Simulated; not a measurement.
The calculation used DFT PBE, scalar-relativistic, plane waves, PAW. Settings: cutoff 420 eV, Γ-centred meshes spaced at most about 0.3 Å⁻¹, and about 0.25 Å⁻¹ or finer for metals (2π included), Gaussian smearing. No spin polarisation.

Temperature and zero-point effects are left out.

Question: Order these relaxed structures of Ti3B4 by energy, lowest first, with the energy over the lowest of them.
1.

```
CELL_PARAMETERS angstrom
-2.60317 2.60317 2.63721
2.60317 -2.60317 2.63721
2.60317 2.60317 -2.63721
ATOMIC_POSITIONS crystal
Ti 0.75000 0.25000 0.50000
Ti 0.25000 0.75000 0.50000
Ti 0.50000 0.50000 0.00000
B 0.16980 0.16980 0.33960
B 0.83020 0.83020 0.66040
B 0.16980 0.83020 0.00000
B 0.83020 0.16980 0.00000
```

2.

```
CELL_PARAMETERS angstrom
2.85325 -3.32590 0.00000
2.85325 3.32590 0.00000
-0.32708 0.00000 4.18137
ATOMIC_POSITIONS crystal
Ti 0.50138 0.50138 0.02130
Ti 0.42866 0.95485 0.53350
Ti 0.95485 0.42866 0.53350
B 0.44213 0.44213 0.51775
B 0.03141 0.73544 0.02711
B 0.73544 0.03141 0.02711
B 0.90610 0.90610 0.33970
```

Answer: 1 (0 meV/atom), 2 (314 meV/atom). Forms: cell 1 I4/mmm; cell 2 Cm. Counting B atoms around Ti (those within 1.25 times the shortest such distance or 1.15 times the sum of covalent radii, 1.27 where that leaves under three; a plus sign parts nearer from farther groups; a slash parts the counts of unlike sites): cell 1 has Ti 8/4+8; cell 2 has Ti 2+5/7. Cell 1 and cell 2 both hold B–B units of three or more atoms. Origin: cell 1, invented; cell 2, invented, then shaken at random and relaxed again. The lowest form computed isn't among them: it has space group Immm (No. 71), 9.7 Å³/atom, is reached from a Materials Project cell and lies 0.47 eV/atom below the best shown.

Cells relaxed within their symmetry can be saddle points. Some types were kept out of the candidates beforehand, so the set may lack a known form.
